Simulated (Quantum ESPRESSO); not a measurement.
# SiTe2 (P-3m1) in Quantum ESPRESSO: a series of runs

Aim: see how the results for SiTe2 move with the level of theory and the settings. Levels: PBEsol, PBE. Tasks: phonons.

All numbers are computed with Quantum ESPRESSO 7.5; they aren't measurements. Logs are shortened: lines on timing, memory, paths and dates and some standing lists are left out, and cuts for length are marked.

### Step 1. The crystal as given

It takes space group P-3m1 (No. 164, trigonal). Conventional cell: a = 3.800 Å, b = 3.800 Å, c = 7.079 Å, α = 90.00°, β = 90.00°, γ = 120.00°. Te (site symmetry 3m) is surrounded by 3 Si at 2.72 Å. Si (site symmetry -3m) is surrounded by 6 Te at 2.72 Å.

The cell comes from a database or a generator and needn't be the stable form of this composition.

### Step 2. Phonons, PBEsol

File pw.in:

```
&CONTROL
  calculation = 'scf'
  prefix = 'pwscf'
  outdir = './tmp'
  pseudo_dir = './pseudo'
  tprnfor = .true.
  tstress = .true.
  disk_io = 'low'
/
&SYSTEM
  ibrav = 0
  celldm(1) = 8
  nat = 3
  ntyp = 2
  ecutwfc = 45
  ecutrho = 360
  nbnd = 14
  occupations = 'smearing'
  smearing = 'mv'
  degauss = 0.01469973
/
&ELECTRONS
  conv_thr = 6d-10
  electron_maxstep = 120
  mixing_beta = 0.5
/
ATOMIC_SPECIES
Te   127.6000 te_pbesol_v1.uspp.F.UPF
Si    28.0850 si_pbesol_v1.uspp.F.UPF
CELL_PARAMETERS alat
  0.8977310185502   0.0000000000000   0.0000000000000
 -0.4488655092633   0.7774578678198   0.0000000000000
  0.0000000000000   0.0000000000000   1.6721918135704
ATOMIC_POSITIONS crystal
Te     0.6666666667    0.3333333333    0.2265916000
Te     0.3333333333    0.6666666667    0.7734084000
Si     0.0000000000    0.0000000000    0.0000000000
K_POINTS automatic
8 8 4 0 0 0
```

File relax.in:

```
&CONTROL
  calculation = 'vc-relax'
  prefix = 'pwscf'
  outdir = './tmp'
  pseudo_dir = './pseudo'
  tprnfor = .true.
  tstress = .true.
  disk_io = 'low'
  nstep = 40
  forc_conv_thr = 0.0001
  etot_conv_thr = 1d-06
/
&SYSTEM
  ibrav = 0
  celldm(1) = 8
  nat = 3
  ntyp = 2
  ecutwfc = 45
  ecutrho = 360
  nbnd = 14
  occupations = 'smearing'
  smearing = 'mv'
  degauss = 0.01469973
/
&ELECTRONS
  conv_thr = 6d-10
  electron_maxstep = 120
  mixing_beta = 0.5
/
&IONS
  ion_dynamics = 'bfgs'
/
&CELL
  cell_dynamics = 'bfgs'
  press = 0
  press_conv_thr = 0.2
/
ATOMIC_SPECIES
Te   127.6000 te_pbesol_v1.uspp.F.UPF
Si    28.0850 si_pbesol_v1.uspp.F.UPF
CELL_PARAMETERS alat
  0.8977310185502   0.0000000000000   0.0000000000000
 -0.4488655092633   0.7774578678198   0.0000000000000
  0.0000000000000   0.0000000000000   1.6721918135704
ATOMIC_POSITIONS crystal
Te     0.6666666667    0.3333333333    0.2265916000
Te     0.3333333333    0.6666666667    0.7734084000
Si     0.0000000000    0.0000000000    0.0000000000
K_POINTS automatic
8 8 4 0 0 0
```

File scf2.in:

```
&CONTROL
  calculation = 'scf'
  prefix = 'pwscf'
  outdir = './tmp'
  pseudo_dir = './pseudo'
  tprnfor = .true.
  tstress = .true.
  disk_io = 'low'
/
&SYSTEM
  ibrav = 0
  celldm(1) = 8
  nat = 3
  ntyp = 2
  ecutwfc = 45
  ecutrho = 360
  nbnd = 14
  occupations = 'smearing'
  smearing = 'mv'
  degauss = 0.01469973
/
&ELECTRONS
  conv_thr = 1d-13
  electron_maxstep = 120
  mixing_beta = 0.5
  startingpot = 'file'
  startingwfc = 'file'
/
ATOMIC_SPECIES
Te   127.6000 te_pbesol_v1.uspp.F.UPF
Si    28.0850 si_pbesol_v1.uspp.F.UPF
CELL_PARAMETERS alat
  0.8832754571206  -0.0000000000068   0.0000000000000
 -0.4416377285544   0.7649389844091   0.0000000000000
  0.0000000000000   0.0000000000000   1.5883362950442
ATOMIC_POSITIONS crystal
Te     0.6666666667    0.3333333333    0.2423193987
Te     0.3333333333    0.6666666667    0.7576806013
Si     0.0000000000    0.0000000000    0.0000000000
K_POINTS automatic
8 8 4 0 0 0
```

File ph.in:

```
phonons of SiTe2
&INPUTPH
  prefix = 'pwscf'
  outdir = './tmp'
  tr2_ph = 1d-18
  fildyn = 'dyn'
  niter_ph = 90
  alpha_mix(1) = 0.4
/
0.0000000000 0.0000000000 0.0000000000
```

File dynmat.in:

```
&INPUT
  fildyn = 'dyn'
  asr = 'crystal'
  filout = 'dynmat.disp'
  fileig = 'dynmat.eig'
/
```

Potentials or basis: GBRV 1.5 PBEsol.

Run with:

```console
OMP_NUM_THREADS=1 pw.x -in pw.in > pw.out
OMP_NUM_THREADS=1 pw.x -in relax.in > relax.out
OMP_NUM_THREADS=1 pw.x -in scf2.in > scf2.out
OMP_NUM_THREADS=1 ph.x -in ph.in > ph.out
OMP_NUM_THREADS=1 dynmat.x -in dynmat.in > dynmat.out
```

pw.out:

```text
This program is part of the open-source Quantum ESPRESSO suite
     for quantum simulation of materials; please cite
[... 9 lines left out ...]
     --------------------
     sticks:   dense  smooth     PW     G-vecs:    dense   smooth      PW
     Sum        1285     649    199                68937    24357    3937

     Using Slab Decomposition

     bravais-lattice index     =            0
     lattice parameter (alat)  =       8.0000  a.u.
     unit-cell volume          =     597.5567 (a.u.)^3
     number of atoms/cell      =            3
     number of atomic types    =            2
     number of electrons       =        16.00
     number of Kohn-Sham states=           14
     kinetic-energy cutoff     =      45.0000  Ry
     charge density cutoff     =     360.0000  Ry
     scf convergence threshold =      6.0E-10
     mixing beta               =       0.5000
     number of iterations used =            8  plain     mixing
     Exchange-correlation= SLA  PW   PSX  PSC
                           (   1   4  10   8   0   0   0)

     celldm(1)=   8.000000  celldm(2)=   0.000000  celldm(3)=   0.000000
     celldm(4)=   0.000000  celldm(5)=   0.000000  celldm(6)=   0.000000

     crystal axes: (cart. coord. in units of alat)
               a(1) = (   0.897731   0.000000   0.000000 )
               a(2) = (  -0.448866   0.777458   0.000000 )
               a(3) = (   0.000000   0.000000   1.672192 )

     reciprocal axes: (cart. coord. in units 2 pi/alat)
               b(1) = (  1.113919  0.643122 -0.000000 )
               b(2) = (  0.000000  1.286243  0.000000 )
               b(3) = (  0.000000 -0.000000  0.598018 )

     PseudoPot. # 1 for Te read from file:
     te_pbesol_v1.uspp.F.UPF
     Pseudo is Ultrasoft + core correction, Zval =  6.0
     Generated by new atomic code, or converted to UPF format
     Using radial grid of  891 points,  5 beta functions with:
                l(1) =   0
                l(2) =   0
                l(3) =   1
                l(4) =   1
                l(5) =   2
     Q(r) pseudized with  6 coefficients,  rinner =    1.800   1.800   1.800
                                                       1.800   1.800

     PseudoPot. # 2 for Si read from file:
     si_pbesol_v1.uspp.F.UPF
     Pseudo is Ultrasoft + core correction, Zval =  4.0
     Generated by new atomic code, or converted to UPF format
     Using radial grid of  899 points,  6 beta functions with:
                l(1) =   0
                l(2) =   0
                l(3) =   1
                l(4) =   1
                l(5) =   2
                l(6) =   2
     Q(r) pseudized with  8 coefficients,  rinner =    0.900   0.900   0.900
                                                       0.900   0.900

     atomic species   valence    mass     pseudopotential
     Te                6.00   127.60000     Te( 1.00)
     Si                4.00    28.08500     Si( 1.00)

     12 Sym. Ops., with inversion, found

   Cartesian axes

     site n.     atom                  positions (alat units)
         1        Te     tau(   1) = (   0.4488655   0.2591526   0.3789046  )
         2        Te     tau(   2) = (  -0.0000000   0.5183052   1.2932872  )
         3        Si     tau(   3) = (   0.0000000   0.0000000   0.0000000  )

     number of k points=    35  Marzari-Vanderbilt smearing, width (Ry)=  0.0147
                       cart. coord. in units 2pi/alat
        k(    1) = (   0.0000000   0.0000000   0.0000000), wk =   0.0078125
        k(    2) = (   0.0000000   0.0000000   0.1495044), wk =   0.0156250
        k(    3) = (   0.0000000   0.0000000  -0.2990088), wk =   0.0078125
        k(    4) = (   0.0000000   0.1607804   0.0000000), wk =   0.0468750
        k(    5) = (   0.0000000   0.1607804   0.1495044), wk =   0.0468750
        k(    6) = (   0.0000000   0.1607804  -0.2990088), wk =   0.0468750
[... 27 lines left out ...]
        k(   34) = (  -0.1392399   0.4019510  -0.1495044), wk =   0.0937500
        k(   35) = (  -0.1392399   0.5627315  -0.1495044), wk =   0.0937500

     Dense  grid:    68937 G-vectors     FFT dimensions: (  45,  45,  81)

     Smooth grid:    24357 G-vectors     FFT dimensions: (  32,  32,  60)

     Initial potential from superposition of free atoms

     starting charge      15.9989, renormalised to      16.0000
     Starting wfcs are   12 randomized atomic wfcs +    2 random wfcs

     Self-consistent Calculation

     iteration #  1     ecut=    45.00 Ry     beta= 0.50
     Davidson diagonalization with overlap
     ethr =  1.00E-02,  avg # of iterations =  6.5

     Threshold (ethr) on eigenvalues was too large:
     Diagonalizing with lowered threshold

     Davidson diagonalization with overlap
     ethr =  1.75E-04,  avg # of iterations =  4.1

     total energy              =     -62.41790548 Ry
     estimated scf accuracy    <       0.02948224 Ry

     iteration #  2     ecut=    45.00 Ry     beta= 0.50
     Davidson diagonalization with overlap
     ethr =  1.84E-04,  avg # of iterations =  2.3

     total energy              =     -62.42088798 Ry
     estimated scf accuracy    <       0.01788384 Ry

     iteration #  3     ecut=    45.00 Ry     beta= 0.50
     Davidson diagonalization with overlap
     ethr =  1.12E-04,  avg # of iterations =  1.9

     total energy              =     -62.42396937 Ry
     estimated scf accuracy    <       0.00206636 Ry

     iteration #  4     ecut=    45.00 Ry     beta= 0.50
     Davidson diagonalization with overlap
     ethr =  1.29E-05,  avg # of iterations =  1.6

     total energy              =     -62.42413450 Ry
     estimated scf accuracy    <       0.00001900 Ry

     iteration #  5     ecut=    45.00 Ry     beta= 0.50
     Davidson diagonalization with overlap
     ethr =  1.19E-07,  avg # of iterations =  5.8
[... 8 lines left out ...]
     total energy              =     -62.42417719 Ry
     estimated scf accuracy    <       0.00000036 Ry

     iteration #  7     ecut=    45.00 Ry     beta= 0.50
     Davidson diagonalization with overlap
     ethr =  2.28E-09,  avg # of iterations =  1.9

     total energy              =     -62.42417725 Ry
     estimated scf accuracy    <          9.5E-09 Ry

     iteration #  8     ecut=    45.00 Ry     beta= 0.50
     Davidson diagonalization with overlap
     ethr =  5.95E-11,  avg # of iterations =  4.5

     total energy              =     -62.42417726 Ry
     estimated scf accuracy    <          3.9E-09 Ry

     iteration #  9     ecut=    45.00 Ry     beta= 0.50
     Davidson diagonalization with overlap
     ethr =  2.41E-11,  avg # of iterations =  2.0

     End of self-consistent calculation

          k = 0.0000 0.0000 0.0000 (  3047 PWs)   bands (ev):

    -7.8922  -5.9387  -0.8244   4.6161   4.9307   4.9307   5.4650   5.4650
     6.4843   8.6099   8.8790   8.8790  10.3863  12.2163

          k = 0.0000 0.0000 0.1495 (  3077 PWs)   bands (ev):

    -7.8618  -6.0267  -0.5207   3.7468   4.9231   4.9231   5.4898   5.4898
     6.9880   8.5297   8.8075   8.8075  11.1762  12.1380

          k = 0.0000 0.0000-0.2990 (  3076 PWs)   bands (ev):

    -7.8293  -6.1138  -0.1486   3.0202   4.9161   4.9161   5.5144   5.5144
     7.2741   8.4683   8.7382   8.7382  12.0660  12.0660

          k = 0.0000 0.1608 0.0000 (  3067 PWs)   bands (ev):

    -7.7046  -5.8026  -0.7468   3.2017   4.2422   4.3576   4.8108   5.7410
     7.4556   8.3424   9.0994   9.6784  10.7951  11.5086

          k = 0.0000 0.1608 0.1495 (  3048 PWs)   bands (ev):

    -7.6742  -5.8880  -0.4701   3.1417   3.8812   4.2469   4.6982   5.7480
     7.5889   8.5056   9.0047   9.7967  11.1681  11.4598

          k = 0.0000 0.1608-0.2990 (  3066 PWs)   bands (ev):

    -7.6419  -5.9722  -0.1565   3.1046   3.4219   4.2724   4.5651   5.6911
     7.5162   8.8618   9.0590   9.7938  11.0472  12.6040
[... 11 lines left out ...]
          k = 0.0000 0.3216-0.2990 (  3044 PWs)   bands (ev):

    -7.0969  -5.5977  -0.5562   1.6484   3.1037   3.4779   3.6444   5.4318
     6.3538   9.2364   9.8023   9.9292  10.9706  12.6187

          k = 0.0000 0.4823 0.0000 (  3042 PWs)   bands (ev):

    -6.3281  -5.1300  -1.6615   0.6650   2.1188   2.9028   4.3864   5.2336
     5.5360   8.5815   9.4751   9.7869  10.6257  12.7929

          k = 0.0000 0.4823 0.1495 (  3044 PWs)   bands (ev):

    -6.2981  -5.1843  -1.6210   0.5493   2.2909   2.9230   4.5614   5.1644
     5.4783   8.6139   8.6790   9.9450  10.4672  13.4912

          k = 0.0000 0.4823-0.2990 (  3048 PWs)   bands (ev):

    -6.2729  -5.2207  -1.6780   0.5902   2.7354   2.9484   4.1035   5.0796
     5.3264   8.6611   8.9971  10.1374  10.2087  13.5627

          k = 0.0000-0.6431 0.0000 (  3026 PWs)   bands (ev):

    -5.5887  -5.2939  -2.1873   0.2572   2.3463   2.7193   3.8077   5.0988
     5.3579   8.3384   9.4136   9.7813  10.8106  13.2213

          k = 0.0000-0.6431 0.1495 (  3046 PWs)   bands (ev):

    -5.5674  -5.3056  -2.2330   0.1637   2.5953   2.7420   4.1094   5.0176
     5.0743   8.3958   9.0818  10.0165  10.0514  12.9741

          k = 0.0000-0.6431-0.2990 (  3052 PWs)   bands (ev):

    -5.5432  -5.3202  -2.2769   0.0778   2.7657   2.9147   4.3368   4.8533
     4.9385   8.1699   9.0459   9.4210  10.2763  13.6575

          k = 0.1392 0.2412 0.0000 (  3059 PWs)   bands (ev):

    -7.3370  -5.5552  -0.7159   2.1319   2.4748   4.2229   4.7368   5.1826
     7.3338   8.7804   9.2747  10.0661  11.0918  11.2554

          k = 0.1392 0.2412 0.1495 (  3047 PWs)   bands (ev):

    -7.3072  -5.6334  -0.5334   2.2358   2.5027   3.8567   4.6846   4.9566
     7.3297   8.7842   9.7410  10.1674  10.9116  11.6350

          k = 0.1392 0.2412-0.2990 (  3050 PWs)   bands (ev):

    -7.2751  -5.7116  -0.3401   2.4446   2.5164   3.3710   4.6391   4.7774
     7.3530   8.7917  10.2776  10.3559  10.5338  12.0471

          k = 0.1392 0.4020 0.0000 (  3039 PWs)   bands (ev):

    -6.6423  -5.1876  -1.2345   1.0484   1.8288   3.0487   4.1370   5.0523
     6.6109   8.9559   9.7445   9.9553  10.8755  12.0627

          k = 0.1392 0.4020 0.1495 (  3048 PWs)   bands (ev):

    -6.6129  -5.2509  -1.1657   0.9588   2.0687   2.8768   4.2927   4.8187
     6.7742   8.7322   9.3774   9.8872  11.3246  12.0734

          k = 0.1392 0.4020-0.2990 (  3046 PWs)   bands (ev):
[... 44 lines left out ...]
          k = 0.2785 0.6431-0.2990 (  3034 PWs)   bands (ev):

    -5.2372  -5.0632  -2.4983   0.6276   1.0205   1.7106   4.3484   4.5893
     6.5609   8.7909   8.8862  10.0246  11.2499  13.0035

          k = 0.0000 0.1608-0.1495 (  3048 PWs)   bands (ev):

    -7.6744  -5.8874  -0.4815   3.2623   3.8971   4.2674   4.5245   5.6849
     7.4609   8.8153   9.1547   9.6524  10.8745  11.9388

          k = 0.0000 0.3216-0.1495 (  3042 PWs)   bands (ev):

    -7.1293  -5.5205  -0.7253   1.6473   2.9819   3.4614   4.0798   5.4741
     6.2394   9.4813   9.7938   9.9475  10.8521  12.4893

          k = 0.0000 0.4823-0.1495 (  3044 PWs)   bands (ev):

    -6.3049  -5.1645  -1.7178   0.7121   2.4552   2.9271   4.1708   5.1469
     5.2425   8.7988   9.4894  10.0368  10.5492  12.4925

          k =-0.1392 0.4020-0.1495 (  3048 PWs)   bands (ev):

    -6.6152  -5.2430  -1.2344   1.1733   1.9225   3.1496   3.8174   4.9669
     6.4832   9.0243   9.8089  10.3379  11.0664  11.7791

          k =-0.1392 0.5627-0.1495 (  3046 PWs)   bands (ev):

    -5.7577  -5.0989  -2.1555   0.4428   1.9018   2.5964   3.8579   4.6433
     5.9457   8.9846   9.3682  10.1184  10.5268  12.6724

     the Fermi energy is     5.5608 ev

!    total energy              =     -62.42417726 Ry
     estimated scf accuracy    <          7.7E-11 Ry
     smearing contrib. (-TS)   =      -0.00010476 Ry
     internal energy E=F+TS    =     -62.42407250 Ry

     The total energy is F=E-TS. E is the sum of the following terms:
     one-electron contribution =       3.26224719 Ry
     hartree contribution      =       5.61062424 Ry
     xc contribution           =     -32.94382706 Ry
     ewald contribution        =     -38.35311687 Ry

     convergence has been achieved in   9 iterations

     Forces acting on atoms (cartesian axes, Ry/au):

     atom    1 type  1   force =     0.00000000   -0.00000000    0.00469142
     atom    2 type  1   force =    -0.00000000    0.00000000   -0.00469142
     atom    3 type  2   force =     0.00000000    0.00000000    0.00000000

     Total force =     0.006635     Total SCF correction =     0.000017

     Computing stress (Cartesian axis) and pressure

          total   stress  (Ry/bohr**3)                   (kbar)     P=      -14.30
  -0.00014701   0.00000000   0.00000000          -21.63        0.00        0.00
   0.00000000  -0.00014701   0.00000000            0.00      -21.63        0.00
   0.00000000   0.00000000   0.00000242            0.00        0.00        0.36

=------------------------------------------------------------------------------=
   JOB DONE.
=------------------------------------------------------------------------------=
```

Wall time 17 min (1 thread of Arm Neoverse V1, shared host); peak memory 0.3 GiB.

Results:

| Quantity | Value |
| --- | --- |
| Free energy | -849.3576 eV |
| Relaxed volume | 27.14 Å³/atom |
| Relaxed cell | a = 3.739 Å, b = 3.739 Å, c = 6.724 Å, α = 90.00°, β = 90.00°, γ = 120.00° |
| Space group after relaxing (to 0.05 Å) | P-3m1 (No. 164) |
| Pressure after relaxing | 0.0 GPa |
| Band gap on the k mesh | none (metal or under the smearing width) |
| Highest phonon frequency at Γ | 302 cm⁻¹ |

The path:
```tsv
step	energy change (eV)	largest force (eV/Å)	pressure (GPa)	volume (Å³)
1	0.0000	0.1206	-1.43	88.55
2	-0.0085	0.1252	-1.11	87.90
3	-0.0158	0.1194	-0.77	87.21
4	-0.0226	0.0957	-0.28	86.18
5	-0.0242	0.0625	0.04	85.45
6	-0.0244	0.0502	0.01	85.41
7	-0.0248	0.0347	-0.04	85.36
8	-0.0253	0.0165	-0.10	85.26
9	-0.0260	0.0043	-0.17	85.09
10	-0.0269	0.0261	-0.24	84.82
11	-0.0281	0.0489	-0.31	84.42
12	-0.0296	0.0706	-0.37	83.80
13	-0.0314	0.0846	-0.38	82.86
14	-0.0329	0.0729	-0.28	81.43
15	-0.0331	0.0586	-0.20	81.20
16	-0.0334	0.0219	-0.04	81.13
17	-0.0335	0.0008	0.02	81.35
18	-0.0336	0.0007	0.01	81.42
```

Final structure:
```cif
data_structure
_symmetry_space_group_name_H-M 'P 1'
_symmetry_Int_Tables_number 1
_cell_length_a 3.7393
_cell_length_b 3.7393
_cell_length_c 6.7241
_cell_angle_alpha 90.000
_cell_angle_beta 90.000
_cell_angle_gamma 120.000
_cell_volume 81.42
loop_
_atom_site_label
_atom_site_type_symbol
_atom_site_fract_x
_atom_site_fract_y
_atom_site_fract_z
_atom_site_occupancy
Te1 Te 0.66667 0.33333 0.24232 1
Te2 Te 0.33333 0.66667 0.75768 1
Si1 Si 0.00000 0.00000 0.00000 1
```

Levels at points of the mesh, in eV from the Fermi level:
```tsv
k point	band 4	band 5	band 6	band 7	band 8	band 9	band 10	band 11	band 12	band 13
(0.00, 0.00, 0.00)	-0.89	-0.57	-0.57	-0.08	-0.08	1.03	3.27	3.37	3.37	4.88
(0.00, 0.00, -0.50)	-3.20	-0.60	-0.60	0.03	0.03	2.05	3.10	3.10	3.10	6.42
(0.00, -0.50, 0.00)	-5.53	-3.71	-2.91	-2.32	-0.48	-0.09	2.67	3.59	3.92	5.34
(0.00, -0.50, -0.50)	-5.87	-2.80	-2.74	-1.49	-0.86	-0.81	2.18	3.26	3.77	4.76
```

Phonon frequencies in cm⁻¹ (negative: imaginary):
| q point | frequencies |
| --- | --- |
| (0.000, 0.000, 0.000) | -3 -3 -3 87 87 133 209 209 302 |

Optical modes at Γ, degenerate ones joined:
```tsv
cm⁻¹	components	symmetry	active in
87	2	Eg	Raman
133	1	A1g	Raman
209	2	Eu	IR
302	1	A2u	IR
```

Caveat: the mesh is thin for the phonons of a metal; the layers were relaxed without a dispersion term, so their spacing and the soft interlayer modes are unreliable; this functional lacks dispersion, which binds the layers, so the pressure and a relaxed spacing across them are unreliable.

[end of part 1 of 2]
